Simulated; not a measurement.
# AlHO₂: input, output and frames of a trajectory

The calculation used DFT PBEsol, scalar-relativistic, plane waves, PAW. The runs took a 420 eV cutoff, a shifted (0.5, 0.5, 0.5 steps) 2×2×2 mesh and Fermi–Dirac smearing (0.039 eV). The mesh is coarse. No spin polarisation.

16 atoms, starting at 1.01 times the perfect crystal's volume (space group Cmc2_1, the cell as given, not relaxed at this level); Langevin thermostat at 450 K (friction 0.005 fs⁻¹), fixed cell; 150 steps of 0.5 fs. The run is short and not equilibrated.

The run converged.

Time: 56 s on 4 threads of Intel(R) Xeon(R) 6975P-C (Granite Rapids) (shared host), peak memory 0.47 GiB.

Command:
```bash
dft run input.yaml --threads 4 --pin off --max-ram 5120MiB --backend cpu --events-out ev --progress --plain --runs-dir out
```

Input:
```yaml
crystal:
  lattice:
    - [2.8855548875, 0.0, -3.7213223497]
    - [2.8855548875, 0.0, 3.7213223497]
    - [-1.4427774437, -6.1403323753, 0.0]
  atoms:
    - { symbol: Al, position: [0.0333, 0.2833, 0.6332] }
    - { symbol: Al, position: [0.5333, 0.7833, 0.6332] }
    - { symbol: Al, position: [0.9667, 0.7167, 0.3668] }
    - { symbol: Al, position: [0.4667, 0.2167, 0.3668] }
    - { symbol: H, position: [0.4301, 0.5497, 0.9596] }
    - { symbol: H, position: [0.9301, 0.0497, 0.9596] }
    - { symbol: H, position: [0.7003, 0.3199, 0.0404] }
    - { symbol: H, position: [0.2003, 0.8199, 0.0404] }
    - { symbol: O, position: [0.2206, 0.4893, 0.4198] }
    - { symbol: O, position: [0.7206, 0.9893, 0.4198] }
    - { symbol: O, position: [0.7607, 0.5294, 0.5802] }
    - { symbol: O, position: [0.2607, 0.0294, 0.5802] }
    - { symbol: O, position: [0.3263, 0.5919, 0.8364] }
    - { symbol: O, position: [0.8263, 0.0919, 0.8364] }
    - { symbol: O, position: [0.6581, 0.4237, 0.1636] }
    - { symbol: O, position: [0.1581, 0.9237, 0.1636] }
basis:
  ecutwfc: 420
kpoints:
  mp_grid: { grid: [2, 2, 2], shift: [0.5, 0.5, 0.5] }
hamiltonian:
  xc: pbesol
scf:
  occupations: { method: fermi_dirac, width: 0.0388 }
  lower_state_search: "off"
  convergence: { dr2_threshold: 1.0e-07 }
output:
  forces: true
  stress: true
md:
  timestep: 0.5
  n_steps: 150
  ensemble: nvt_langevin
  temperature: 450.0
  initial_velocities: maxwell_boltzmann
  seed: 57215
  friction: 0.005
```

Output (its end):
```
...
md step   150: t =    75.00 fs T =   438.3 K  F+E_penalty+E_count = -6664.32755541 eV  E_kin = 0.906483 eV  P_inst = -2.8128 GPa (7 SCF iters)
SCF converged after 7 iterations
Free energy (F): -6664.327555 eV
Harris-Foulkes:  -6664.327555 eV  (|F-HF|=2.83e-8)
Internal energy: -6664.327555 eV  (E = F + TS)
E sigma→0 (E₀):  -6664.327555 eV
Fermi energy:    7.930232 eV
--- Per-component energies (eV) ---
  E_band       = -126.236386
  E_kinetic    = 1577.403166
  E_local      = -3277.691944  (includes V_loc(G=0)·N_el)
  E_nonlocal   = 429.091410
  E_hartree    = 1186.905480
  E_xc         = -783.626040
  E_vxc        = -921.291321  (∫ρ·V_xc dr)
  E_paw        = -3043.903096  (= ΣΔE_a)
  E_vpaw       = -307.578800  (= ΣTr[D̂ρ^β])
  E_aug_tail   = 0.015709  (compensation charges beyond the density's cutoff)
  E_ewald      = -2752.881101
  E_core_change = 0.358859  (= ΣΔE_core)
  E_smearing   = -0.000000  (= −TS)
  E_closure    = 0.000000  (closes the sum)
  Σ components = -6664.327555   (vs F -6664.327555, Δ=0.00e0)
--- Forces (eV/Å), atoms counted from 1 ---
  atom   1  Al    -0.66354541     0.45669217    -0.76231242
  atom   2  Al     0.45543504    -0.24184933    -0.00116145
  atom   3  Al     0.36519892     0.71298683    -0.53339528
  atom   4  Al    -0.38529505    -0.90768312    -0.00927522
  atom   5  H      0.35882917    -0.05636002    -0.04320209
  atom   6  H      0.26884072    -1.09469361    -1.03122594
  atom   7  H      0.08849804     1.38236215    -1.78139850
  atom   8  H     -0.18002077    -1.49608511     0.82297677
  atom   9  O     -0.19654594     0.91681491     1.19601950
  atom  10  O      0.47419416     0.12166671     0.32962721
  atom  11  O     -0.29572578     0.63506837    -0.13964705
  atom  12  O      0.23098584    -0.42559823    -0.39448373
  atom  13  O     -0.63040103    -0.34043062     0.58313606
  atom  14  O      0.46581529     2.11224791     1.51209898
  atom  15  O     -0.29783505    -2.54359809     1.36536057
  atom  16  O     -0.05841390     0.76843653    -1.11314118
  max |Σ_I F_I| component: 2.38e-5 eV/Å
--- Stress (GPa, compression-positive) ---
       -2.119953      -1.276461      -0.270124
       -1.276466      -6.535134       1.904692
       -0.270123       1.904695      -1.985962
  P = ⅓ Tr σ = -3.5470 GPa (-35.470 kbar)
--- MD trajectory: 150 steps, t = 0.0 → 75.0 fs ---
  final state: T = 438.3 K   F+E_penalty+E_count = -6664.32755541 eV   E_kin = 0.906483 eV
```

Frames along the run (Å, eV/Å; dE is the potential energy from the first frame):

```xyz
16
Lattice="2.886 0.000 -3.721 2.886 0.000 3.721 -1.443 -6.140 0.000" Properties=species:S:1:pos:R:3:forces:R:3 pbc="T T T" time_fs=0.00 dE_eV=0.0000 T_K=422
Al    0.000   -3.888    0.930    0.000   -0.412    0.839
Al    2.886   -3.888    0.930    0.000   -0.412    0.839
Al    4.328   -2.252   -0.930    0.000    0.412    0.839
Al    1.443   -2.252   -0.930    0.000    0.412    0.839
H     1.443   -5.892    0.445    0.000   -2.333   -1.960
H     1.443   -5.892   -3.276    0.000   -2.333   -1.960
H     2.886   -0.248   -1.416    0.000    2.333   -1.960
H     2.886   -0.248    2.306    0.000    2.333   -1.960
O     1.443   -2.578    1.000    0.001   -0.265   -0.875
O     4.328   -2.578    1.000    0.001   -0.265   -0.875
O     2.886   -3.563   -0.861   -0.001    0.265   -0.875
O     0.000   -3.563   -0.861   -0.001    0.265   -0.875
O     1.443   -5.136    0.988    0.000    2.641    1.995
O     1.443   -5.136   -2.733    0.000    2.641    1.995
O     2.886   -1.005   -0.872    0.000   -2.641    1.995
O     2.886   -1.005    2.849    0.000   -2.641    1.995
16
Lattice="2.886 0.000 -3.721 2.886 0.000 3.721 -1.443 -6.140 0.000" Properties=species:S:1:pos:R:3:forces:R:3 pbc="T T T" time_fs=6.00 dE_eV=0.1902 T_K=324
Al    0.018   -3.860    0.972   -0.462   -0.651   -0.326
Al    2.881   -3.912    0.937    0.337    0.021    0.375
Al    4.314   -2.224   -0.937    0.211   -0.047    1.036
Al    1.436   -2.253   -0.926    0.111   -0.221    0.274
H     1.369   -5.977    0.379    0.333    1.870    0.902
H     1.446   -5.969   -3.385    0.127    1.582    1.136
H     2.867   -0.155   -1.583   -0.140   -1.470    1.110
H     2.958   -0.057    2.386   -0.075   -2.335    0.183
O     1.415   -2.606    1.017    0.685    0.510   -1.387
O     4.344   -2.574    0.947   -0.361   -0.090   -0.048
O     2.900   -3.600   -0.906   -0.411    0.722    0.502
O     0.014   -3.597   -0.893    0.093    0.752   -0.252
O     1.442   -5.087    0.997   -0.235   -2.862   -0.849
O     1.460   -5.120   -2.722   -0.171   -2.217   -0.909
O     2.835   -1.002   -0.889    0.618    1.782   -0.851
O     2.937   -1.018    2.901   -0.661    2.652   -0.896
16
Lattice="2.886 0.000 -3.721 2.886 0.000 3.721 -1.443 -6.140 0.000" Properties=species:S:1:pos:R:3:forces:R:3 pbc="T T T" time_fs=11.50 dE_eV=0.2725 T_K=266
Al    0.026   -3.835    1.005   -0.757   -1.156   -1.233
Al    2.885   -3.936    0.954    0.501    0.197   -0.026
Al    4.301   -2.197   -0.931    0.467   -0.386    0.742
Al    1.428   -2.263   -0.917    0.133   -0.553    0.091
H     1.364   -5.789    0.394   -0.082   -2.039   -1.813
H     1.474   -5.825   -3.347    0.113   -1.899   -1.752
H     2.811   -0.313   -1.557    0.018    2.320   -2.113
H     3.026   -0.249    2.405    0.046    2.372   -2.192
O     1.407   -2.619    1.016    1.029    1.017   -1.375
O     4.362   -2.575    0.898   -0.611    0.111    0.715
O     2.909   -3.621   -0.930   -0.644    1.089    1.419
O     0.025   -3.607   -0.929    0.216    0.877    0.328
O     1.437   -5.076    0.995    0.188    1.062    1.715
O     1.474   -5.130   -2.720   -0.220    1.996    1.785
O     2.802   -0.989   -0.913    0.769   -2.635    2.401
O     2.974   -1.006    2.942   -1.166   -2.373    1.307
16
Lattice="2.886 0.000 -3.721 2.886 0.000 3.721 -1.443 -6.140 0.000" Properties=species:S:1:pos:R:3:forces:R:3 pbc="T T T" time_fs=17.50 dE_eV=0.4159 T_K=212
Al    0.020   -3.818    1.029   -0.383   -1.250   -1.636
Al    2.895   -3.952    0.969    0.309    0.431   -0.621
Al    4.297   -2.167   -0.918    0.356   -0.467   -0.010
Al    1.421   -2.285   -0.902    0.364   -0.312   -0.004
H     1.374   -5.792    0.220    0.147    1.112    1.422
H     1.543   -5.882   -3.471   -0.130    1.080    1.017
H     2.763   -0.216   -1.715    0.258   -1.198    1.559
H     3.082   -0.281    2.150   -0.560   -1.269    1.677
O     1.428   -2.615    0.984    0.615    0.976   -0.494
O     4.367   -2.567    0.863   -0.464    0.016    1.331
O     2.907   -3.626   -0.927   -0.550    1.093    1.384
O     0.039   -3.608   -0.970    0.156    0.750    1.151
O     1.439   -5.076    1.012   -0.089   -2.783   -1.618
O     1.484   -5.128   -2.714   -0.067   -1.774   -1.102
O     2.779   -0.993   -0.913    0.872    1.553   -1.420
O     2.989   -1.001    2.973   -0.836    2.043   -2.637
16
Lattice="2.886 0.000 -3.721 2.886 0.000 3.721 -1.443 -6.140 0.000" Properties=species:S:1:pos:R:3:forces:R:3 pbc="T T T" time_fs=23.00 dE_eV=0.3631 T_K=218
Al    0.008   -3.809    1.035    0.117   -1.370   -1.343
Al    2.909   -3.954    0.973    0.078    0.227   -0.622
Al    4.306   -2.144   -0.900    0.170   -0.471   -0.507
Al    1.408   -2.309   -0.887    0.596    0.433   -0.179
H     1.455   -5.630    0.220   -0.231   -1.291   -1.242
H     1.585   -5.755   -3.437    0.049   -1.487   -1.543
H     2.781   -0.291   -1.556    0.003    2.228   -2.299
H     3.017   -0.477    2.170    0.021    1.960   -2.194
O     1.459   -2.595    0.948   -0.056    0.588    0.605
O     4.355   -2.564    0.855   -0.138   -0.039    1.616
O     2.894   -3.612   -0.900   -0.259    0.951    0.327
O     0.053   -3.597   -0.985   -0.123    0.577    1.471
O     1.451   -5.107    1.014    0.000    0.679    1.034
O     1.491   -5.144   -2.716   -0.115    1.826    1.474
O     2.774   -0.984   -0.932    0.996   -2.851    2.287
O     2.981   -0.970    2.967   -1.108   -1.960    1.115
16
Lattice="2.886 0.000 -3.721 2.886 0.000 3.721 -1.443 -6.140 0.000" Properties=species:S:1:pos:R:3:forces:R:3 pbc="T T T" time_fs=29.00 dE_eV=0.2787 T_K=238
Al   -0.005   -3.815    1.026    0.647   -0.811   -0.631
Al    2.922   -3.956    0.967   -0.258    0.560   -0.302
Al    4.319   -2.127   -0.882   -0.292   -0.322   -0.699
Al    1.399   -2.320   -0.869    1.072    1.377   -0.571
H     1.470   -5.687    0.156   -0.256    0.024    0.890
H     1.603   -5.801   -3.554   -0.384    0.450    1.306
H     2.810   -0.162   -1.680   -0.001   -1.672    1.139
H     2.932   -0.379    2.041    0.151   -0.521    1.690
O     1.490   -2.570    0.930   -0.659   -0.036    1.513
O     4.342   -2.575    0.881    0.204   -0.119    1.262
O     2.877   -3.579   -0.861    0.203    0.175   -0.960
O     0.066   -3.569   -0.972   -0.671   -0.070    1.306
O     1.463   -5.133    1.014   -0.064   -0.638   -0.953
O     1.502   -5.153   -2.708    0.193   -0.848   -1.286
O     2.785   -0.999   -0.939    0.970    1.614   -1.254
O     2.954   -0.953    2.949   -0.854    0.835   -2.452
16
Lattice="2.886 0.000 -3.721 2.886 0.000 3.721 -1.443 -6.140 0.000" Properties=species:S:1:pos:R:3:forces:R:3 pbc="T T T" time_fs=34.50 dE_eV=0.0584 T_K=391
Al   -0.018   -3.831    1.009    0.955   -0.856   -0.271
Al    2.932   -3.950    0.955   -0.509    0.162    0.112
Al    4.332   -2.120   -0.872   -0.194   -0.772   -0.662
Al    1.405   -2.312   -0.860    0.848    1.307   -0.497
H     1.397   -5.838    0.285    0.063   -0.103   -0.193
H     1.553   -5.813   -3.437   -0.004   -1.176   -1.149
H     2.830   -0.349   -1.604    0.023    3.132   -3.102
H     2.942   -0.283    2.205    0.015    1.266   -1.424
O     1.511   -2.548    0.944   -0.923   -0.240    1.341
O     4.327   -2.584    0.934    0.418    0.159    0.283
O     2.867   -3.552   -0.847    0.534    0.051   -1.317
O     0.069   -3.539   -0.942   -0.998   -0.321    0.992
O     1.469   -5.156    1.001   -0.200    0.473    0.224
O     1.510   -5.176   -2.717   -0.183    1.840    1.039
O     2.814   -0.995   -0.960    0.417   -3.284    3.573
O     2.912   -0.938    2.906   -0.264   -1.635    1.052
16
Lattice="2.886 0.000 -3.721 2.886 0.000 3.721 -1.443 -6.140 0.000" Properties=species:S:1:pos:R:3:forces:R:3 pbc="T T T" time_fs=40.50 dE_eV=0.1819 T_K=359
Al   -0.021   -3.848    0.986    0.944   -0.373    0.178
Al    2.933   -3.940    0.938   -0.589    0.396    0.544
Al    4.337   -2.124   -0.869   -0.458   -0.737   -0.490
Al    1.420   -2.287   -0.852    0.711    1.318   -0.236
H     1.372   -5.975    0.369    0.245    0.391   -0.433
H     1.466   -5.982   -3.440    0.191    1.133    0.489
H     2.841   -0.248   -1.799    0.246   -1.187    2.304
H     2.933   -0.060    2.198   -0.344   -1.639    0.574
O     1.528   -2.533    0.987   -0.929   -0.699    0.304
O     4.310   -2.598    1.000    0.470    0.140   -0.720
O     2.872   -3.522   -0.857    0.602   -0.590   -0.848
O     0.049   -3.520   -0.884   -0.791   -0.412    0.460
O     1.468   -5.181    0.989   -0.171    0.087    0.560
O     1.507   -5.177   -2.714   -0.564   -1.297   -1.054
O     2.861   -1.003   -0.960   -0.344    1.678   -1.245
O     2.855   -0.934    2.864    0.780    1.790   -0.387
16
Lattice="2.886 0.000 -3.721 2.886 0.000 3.721 -1.443 -6.140 0.000" Properties=species:S:1:pos:R:3:forces:R:3 pbc="T T T" time_fs=46.00 dE_eV=0.2385 T_K=356
Al   -0.011   -3.871    0.971    0.591   -0.522    0.561
Al    2.919   -3.930    0.924   -0.428    0.054    0.890
Al    4.337   -2.140   -0.870    0.034   -0.905   -0.065
Al    1.435   -2.251   -0.849   -0.016    0.665   -0.053
H     1.428   -5.996    0.362    0.087    0.423   -0.233
H     1.422   -5.887   -3.365    0.123   -1.193   -1.305
H     2.888   -0.324   -1.588   -0.026    3.721   -3.300
H     2.856   -0.165    2.265    0.096    2.307   -2.239
O     1.528   -2.534    1.030   -0.663   -0.619   -0.923
O     4.294   -2.610    1.043    0.344    0.416   -1.091
O     2.889   -3.495   -0.883    0.306   -0.546   -0.052
O     0.013   -3.503   -0.819   -0.167   -0.044   -0.468
O     1.472   -5.206    0.979   -0.047    0.977    0.202
O     1.492   -5.182   -2.717   -0.378    1.938    1.128
O     2.902   -0.982   -0.969   -0.578   -3.682    4.197
O     2.817   -0.907    2.831    0.722   -2.992    2.751
16
Lattice="2.886 0.000 -3.721 2.886 0.000 3.721 -1.443 -6.140 0.000" Properties=species:S:1:pos:R:3:forces:R:3 pbc="T T T" time_fs=52.00 dE_eV=0.3315 T_K=309
Al    0.011   -3.898    0.967   -0.057    0.459    0.870
Al    2.898   -3.913    0.914    0.087    0.726    1.065
Al    4.332   -2.160   -0.874    0.119   -0.271    0.452
Al    1.450   -2.206   -0.850   -0.198    0.685   -0.103
H     1.512   -5.921    0.228   -0.149    0.058    0.103
H     1.440   -5.920   -3.503   -0.010    0.661    0.874
H     2.947   -0.033   -1.650   -0.188   -1.901    0.828
H     2.759   -0.099    2.041    0.420   -1.421    1.155
O     1.512   -2.553    1.053   -0.225   -0.641   -1.732
O     4.286   -2.617    1.071    0.091    0.300   -1.150
O     2.917   -3.475   -0.912   -0.196   -1.150    0.808
O    -0.025   -3.483   -0.769    0.400   -0.354   -1.263
O     1.476   -5.209    0.968   -0.113    0.295   -0.095
O     1.460   -5.165   -2.706   -0.050   -1.378   -0.837
O     2.937   -0.970   -0.943   -0.852    2.429   -0.600
O     2.792   -0.892    2.822    0.923    1.504   -0.375
16
Lattice="2.886 0.000 -3.721 2.886 0.000 3.721 -1.443 -6.140 0.000" Properties=species:S:1:pos:R:3:forces:R:3 pbc="T T T" time_fs=57.50 dE_eV=0.1542 T_K=407
Al    0.026   -3.914    0.970   -0.438    0.063    0.717
Al    2.877   -3.891    0.915    0.478    0.000    1.104
Al    4.323   -2.179   -0.875    0.574   -0.337    0.627
Al    1.458   -2.161   -0.859   -0.531   -0.115   -0.042
H     1.566   -5.805    0.157   -0.285   -0.211    0.386
H     1.471   -5.844   -3.484   -0.271    0.192    0.275
H     2.985   -0.152   -1.552   -0.258    0.054   -0.682
H     2.761   -0.337    2.028    0.200    1.766   -2.038
O     1.495   -2.583    1.040   -0.024    0.282   -1.641
O     4.278   -2.617    1.079    0.053    0.726   -1.037
O     2.942   -3.476   -0.926   -0.653   -0.640    1.060
O    -0.048   -3.469   -0.754    0.665   -0.179   -1.533
O     1.483   -5.205    0.962   -0.029    1.096   -0.392
O     1.431   -5.163   -2.718    0.393    0.057   -0.229
O     2.959   -0.925   -0.913   -0.832   -0.351    0.638
O     2.789   -0.861    2.811    0.960   -2.403    2.790
16
Lattice="2.886 0.000 -3.721 2.886 0.000 3.721 -1.443 -6.140 0.000" Properties=species:S:1:pos:R:3:forces:R:3 pbc="T T T" time_fs=63.50 dE_eV=0.2189 T_K=365
Al    0.032   -3.924    0.979   -0.703    0.291    0.269
Al    2.858   -3.865    0.925    0.803   -0.119    1.021
Al    4.317   -2.198   -0.868    0.606    0.112    0.352
Al    1.458   -2.112   -0.874   -0.510   -0.451    0.182
H     1.582   -5.742    0.121   -0.293   -0.388    0.129
H     1.456   -5.818   -3.550   -0.383    0.432    0.570
H     2.939   -0.174   -1.707   -0.023   -0.799    1.221
H     2.832   -0.350    1.874   -0.032   -0.131    1.951
O     1.479   -2.609    0.993   -0.039    0.942   -0.675
O     4.275   -2.606    1.071    0.156    0.813   -0.864
O     2.951   -3.494   -0.927   -0.700   -0.379    0.841
O    -0.054   -3.463   -0.772    0.525   -0.365   -1.339
O     1.488   -5.175    0.953   -0.152    0.445   -0.248
O     1.398   -5.159   -2.730    0.714   -0.621   -0.537
O     2.974   -0.884   -0.864   -1.006    0.511   -1.521
O     2.799   -0.845    2.824    1.037   -0.292   -1.351
16
Lattice="2.886 0.000 -3.721 2.886 0.000 3.721 -1.443 -6.140 0.000" Properties=species:S:1:pos:R:3:forces:R:3 pbc="T T T" time_fs=69.00 dE_eV=0.1655 T_K=407
Al    0.031   -3.924    0.991   -0.654    0.102   -0.181
Al    2.853   -3.850    0.947    0.651   -0.456    0.624
Al    4.314   -2.209   -0.860    0.211    0.113   -0.110
Al    1.451   -2.075   -0.887   -0.157   -1.073    0.257
H     1.501   -5.781    0.134    0.019    0.044    0.607
H     1.358   -5.848   -3.617    0.058    0.938    1.589
H     2.878   -0.172   -1.737    0.316   -0.539    1.401
H     2.934   -0.273    2.041   -0.255    1.097   -1.146
O     1.464   -2.617    0.935   -0.159    1.403    0.480
O     4.275   -2.583    1.034    0.343    0.834   -0.279
O     2.943   -3.523   -0.915   -0.450    0.224    0.229
O    -0.051   -3.460   -0.807    0.285   -0.208   -1.076
O     1.487   -5.143    0.948   -0.395   -0.113   -0.404
O     1.375   -5.165   -2.732    0.517   -1.161   -1.274
O     2.959   -0.853   -0.834   -0.984    0.175   -2.037
O     2.829   -0.840    2.825    0.655   -1.380    1.319
16
Lattice="2.886 0.000 -3.721 2.886 0.000 3.721 -1.443 -6.140 0.000" Properties=species:S:1:pos:R:3:forces:R:3 pbc="T T T" time_fs=75.00 dE_eV=0.0485 T_K=438
Al    0.018   -3.921    1.006   -0.664    0.457   -0.762
Al    2.863   -3.833    0.982    0.455   -0.242   -0.001
Al    4.318   -2.222   -0.856    0.365    0.713   -0.533
Al    1.436   -2.047   -0.897   -0.385   -0.908   -0.009
H     1.403   -5.843    0.252    0.359   -0.056   -0.043
H     1.247   -5.797   -3.476    0.269   -1.095   -1.031
H     2.887   -0.184   -1.537    0.088    1.382   -1.781
H     2.914   -0.031    2.124   -0.180   -1.496    0.823
O     1.450   -2.593    0.888   -0.197    0.917    1.196
O     4.281   -2.535    0.990    0.474    0.122    0.330
O     2.935   -3.550   -0.906   -0.296    0.635   -0.140
O    -0.049   -3.457   -0.862    0.231   -0.426   -0.394
O     1.473   -5.105    0.945   -0.630   -0.340    0.583
O     1.364   -5.181   -2.739    0.466    2.112    1.512
O     2.920   -0.828   -0.825   -0.298   -2.544    1.365
O     2.877   -0.854    2.832   -0.058    0.768   -1.113
```